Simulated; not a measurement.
Wanted: the native input for a run.

| Property | Result |
| --- | --- |
| Task | relaxation of cell and atoms |
| Functional | PBE |
| Dispersion | D4 |
| Potentials or basis | built-in PAW |
| Cutoff | 420 eV (not typed: the program's choice for these potentials) |
| k mesh | 7 × 7 × 5 |
| Occupations | fermi-dirac, width 0.05 eV |
| Spin | no spin polarisation |

Crystal: ZrO2.

```
CELL_PARAMETERS angstrom
3.59610 0.00000 0.00000
0.00000 3.59610 0.00000
0.00000 0.00000 5.17700
ATOMIC_POSITIONS crystal
Zr 0.50000 0.50000 0.50000
Zr 0.00000 0.00000 0.00000
O 0.50000 0.00000 0.79700
O 0.50000 0.00000 0.29700
O 0.00000 0.50000 0.70300
O 0.00000 0.50000 0.20300
```

One way to write it, as run:

input.yaml

```yaml
crystal:
  lattice:
    - [3.5961, 0.0, 0.0]
    - [0.0, 3.5961, 0.0]
    - [0.0, 0.0, 5.177]
  atoms:
    - { symbol: Zr, position: [0.5, 0.5, 0.5] }
    - { symbol: Zr, position: [0.0, 0.0, 0.0] }
    - { symbol: O, position: [0.5, 0.0, 0.797] }
    - { symbol: O, position: [0.5, 0.0, 0.297] }
    - { symbol: O, position: [0.0, 0.5, 0.703] }
    - { symbol: O, position: [0.0, 0.5, 0.203] }
hamiltonian:
  xc: pbe
  pseudopotentials: { kind: paw }
  dispersion: d4
kpoints:
  mp_grid: { grid: [7, 7, 5] }
scf:
  occupations: { method: fermi_dirac, width: 0.05 }
output:
  forces: true
  stress: true
relax:
  f_tol: 0.01
  max_steps: 40
  cell: { stress_tol: 0.05 }
```

Potentials or basis: built-in PAW.

Run with:

```console
$ dft run input.yaml --threads 2 --pin off --max-ram 5632MiB --backend cpu --events-out ev --progress --plain --runs-dir out
```

Results of the run:

| Property | Result |
| --- | --- |
| Relaxed volume | 11.33 Å³/atom |
| Relaxed cell | a = 3.603 Å, b = 3.603 Å, c = 5.235 Å, α = 90.00°, β = 90.00°, γ = 90.00° |
| Space group after relaxing (to 0.05 Å) | P4_2/nmc (No. 137) |
| Energy gained by relaxing | 1.9 meV/atom |
| Ionic steps | 8 |
| Pressure after relaxing | 0.0 GPa |
| Band gap on the k mesh | 4.07 eV |

Caveat: odd divisions of the mesh miss points on the zone boundary, where band edges often lie, so the gap on the mesh can be too wide; the plane-wave basis is chosen anew once the cell has moved, so the energies of steps on either side of that aren't comparable; the pressure holds a Pulay correction of +0.7 GPa for the finite cutoff.

It took 5.1 s on 2 threads of AMD EPYC 9R45 96-Core Processor (Zen 5) (shared host), peak memory 0.45 GiB.
